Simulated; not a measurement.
**ZrO2: gradients before and after relaxing the atoms**

Start: a COD entry (listed for 1.5 GPa), atoms as given.

Space group P2_1/c (No. 14); a = 5.1200, b = 5.2160, c = 5.2810 Å, β = 99.01°.

```csv
site,Wyckoff,site symmetry,x,y,z
Zr,4e,1,0.2754,0.0395,0.2086
O5,4e,1,0.0710,0.3396,0.3380
O9,4e,1,0.4551,0.7607,0.4855
```

One atom of each set is listed.

The numbers come from a DFT calculation (PBE, plane waves and PAW (field gradients read without the response of the frozen cores, which leaves them typically 4 to 6 % off), scalar-relativistic, 420 eV cutoff, Γ-centred 4×4×4 k-points, Fermi–Dirac smearing 0.02 eV).

The largest force at the start is 0.42 eV/Å. Relaxing the ions at fixed cell moves them by 0.047 Å at most (atom 8, O) and 0.039 Å rms.

```json
{"site": "Zr", "moved (Å)": "0.015", "first shell before": "7 O at 2.04–2.24 Å", "first shell after": "7 O at 2.05–2.24 Å", "V_zz before (10²¹ V/m²)": "6.41", "η before": "0.45"}
{"site": "O5", "moved (Å)": "0.047", "first shell before": "3 Zr at 2.04–2.16 Å", "first shell after": "3 Zr at 2.05–2.17 Å", "V_zz before (10²¹ V/m²)": "1.17", "η before": "0.57"}
{"site": "O9", "moved (Å)": "0.046", "first shell before": "4 Zr at 2.16–2.24 Å", "first shell after": "4 Zr at 2.14–2.24 Å", "V_zz before (10²¹ V/m²)": "1.08", "η before": "0.73"}
```

Problem. How do the gradients change?

Solution. 

```csv
site,V_zz after,η after,change of V_zz
Zr,6.01,0.21,-0.40
O5,1.20,0.87,+0.03
O9,1.13,0.99,+0.05
```

The largest change of V_zz is on Zr, from 6.41 to 6.01. In per cent, |V_zz| changes by -6 on Zr, +2 to +4 on O (all sites that start above 0.5). Where |V_zz| stays above 0.1, η moves most on O5, from 0.57 to 0.87.

Without spin–orbit coupling (the program notes it for Zr) the gradients can shift by some per cent, and by up to a factor of two, as the program warns.
Before: At this cell the PBE pressure is 7 GPa, so with PBE the cell would grow if it were relaxed.
After: At this cell the PBE pressure is 6 GPa, so with PBE the cell would grow if it were relaxed.

Timing: of two timed runs behind this (inputs of 12 atoms), the shorter needed 17 s of wall time and the longer 68 s, on one thread of Intel Xeon Platinum 8375C (Ice Lake). Launch command: `dft run input.yaml --threads 1 --pin off --max-ram 3072MiB --backend cpu --events-out ev --progress --plain --runs-dir out`. The hosts were shared, so the times are rough. The program was a development build.
